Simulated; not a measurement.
Level of theory: DFT PBE, scalar-relativistic, plane waves, PAW. Cutoff 420 eV, Γ-centred meshes of about 0.25 Å⁻¹ or finer for metals and 0.3 Å⁻¹ for insulators (2π included), Gaussian smearing. No spin polarisation.

These are static total energies at zero pressure.

Two forms of NbH2 were relaxed alike.

1.

```xyz
3
Lattice="0.0000 2.2800 2.2800 2.2800 0.0000 2.2800 2.2800 2.2800 0.0000" Properties=species:S:1:pos:R:3 pbc="T T T"
Nb    0.0000    0.0000    0.0000
H     1.1400    1.1400    1.1400
H     3.4200    3.4200    3.4200
```

2.

```xyz
6
Lattice="3.2523 0.0000 0.0000 -1.6261 2.8166 0.0000 0.0000 0.0000 4.9505" Properties=species:S:1:pos:R:3 pbc="T T T"
Nb    0.0000    1.8777    1.2376
Nb    1.6261    0.9389    3.7128
H     0.0000    0.0000    0.0000
H     0.0000    0.0000    2.4752
H     0.0000    1.8777    3.7128
H     1.6261    0.9389    1.2376
```

Question: Which form is favoured at zero pressure, and by what margin per atom?

Answer: Cell 1 is lower, by 209 meV/atom. Cell 1 has the fluorite type, space group Fm-3m (No. 225), 7.9 Å³/atom and no gap on its mesh; cell 2 has space group P6_3/mmc (No. 194), 7.6 Å³/atom and no gap. Counting H atoms around Nb (those within 1.25 times the shortest such distance or 1.15 times the sum of covalent radii, 1.27 where that leaves under three; a plus sign parts nearer from farther groups), cell 1 has Nb 8 and cell 2 has Nb 3+6. The lower one is the more open, so pressure narrows the difference. Both come from trial cells of a structure search. Cell 1 has the structure into which a cell as deposited in COD relaxes.

With hydrogen, zero-point motion can shift such differences by 10 meV/atom or more. Trial moments fell under 0.15 μB along the way in Fm-3m and P6_3/mmc; another start might hold them. With atoms moved at random, cell 1 came back. Cell 2 had no clear such test and can be a saddle point.

Wall times, where recorded: PBE single point (2 runs, 3 to 6 atoms), 1.2 to 3.4 s each on one thread; PBE cell relaxation (4 runs, 3 to 6 atoms), 6 to 22 s each on one thread; PBE phonon run, 4 min on 3 threads. They ran on AMD EPYC 7R43 (Zen 3). Launch command of the longest: `dft run input.yaml --threads 3 --pin off --max-ram 7680MiB --backend cpu --events-out ev --progress --plain --runs-dir out`. This isn't a like-for-like benchmark. The hosts were shared with other jobs. The program was a development build.
